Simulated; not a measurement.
**ZrZnN2: what symmetry allows forces and stress to be**

```yaml
crystal:
  lattice:
    - [3.40998, 0.00000, 0.00000]
    - [-1.70499, 2.95313, 0.00000]
    - [0.00000, 0.00000, 5.17256]
  atoms:
    - { symbol: Zr, position: [0.00000, 0.00000, 0.94725] }
    - { symbol: Zn, position: [0.66667, 0.33333, 0.42501] }
    - { symbol: N, position: [0.33333, 0.66667, 0.33307] }
    - { symbol: N, position: [0.66667, 0.33333, 0.82464] }
```

All numbers below come from an electronic-structure code, DFT PBE, scalar-relativistic, plane waves, PAW.

Cutoff 420 eV; k points 9×9×6 on the computed 4-atom cell (Γ-centred); Gaussian smearing, width 0.02 eV; no spin polarisation.

This distorted cell has space group P3m1, with 6 operations.

Task: Without a calculation: in which directions can each atom feel a force?

Result: A force must be left unchanged by every operation that keeps its atom in place, so it lies in the space that those operations leave fixed. Atoms that the group maps onto each other feel forces of one size.
| atom | site symmetry | operations at the site | equivalent to atom | allowed force (Cartesian) |
| --- | --- | --- | --- | --- |
| Zr1 | 3m. | 6 | 1 | along (0.00, 0.00, 1.00) |
| Zn2 | 3m. | 6 | 2 | along (0.00, 0.00, 1.00) |
| N3 | 3m. | 6 | 3 | along (0.00, 0.00, 1.00) |
| N4 | 3m. | 6 | 4 | along (0.00, 0.00, 1.00) |

That leaves 4 independent force components of 12, tied by 1 condition that the forces sum to zero, so 3 remain. A relaxation in this cell that keeps the symmetry moves the atoms in these directions alone.

Task: And the stress tensor?

Result: It must be invariant under the point group, which leaves 2 independent components: yz, xz, xy vanish; xx = yy.

Task: Do the computed values obey this?

Result: Yes. Forces (eV/Å):
```
Zr1  0.000  0.000  2.781
Zn2  0.000  0.000 -0.163
N3   0.000  0.000 -2.468
N4   0.000  0.000 -0.150
```

Stress (GPa, compression positive, xx yy zz yz xz xy): -0.80 -0.80 -3.15 0.00 0.00 0.00. The program imposes the same operations on density, forces and stress, so this confirms the analysis and is no independent test of the calculation.

Time and hardware: the PBE single point behind this (4 atoms in its input) took 21 s of wall time on one thread (processor not recorded). The command was `dft run input.yaml --threads 1 --pin off --max-ram 1331MiB --backend cpu --events-out ev --progress --plain --runs-dir out`. The program was a development build.
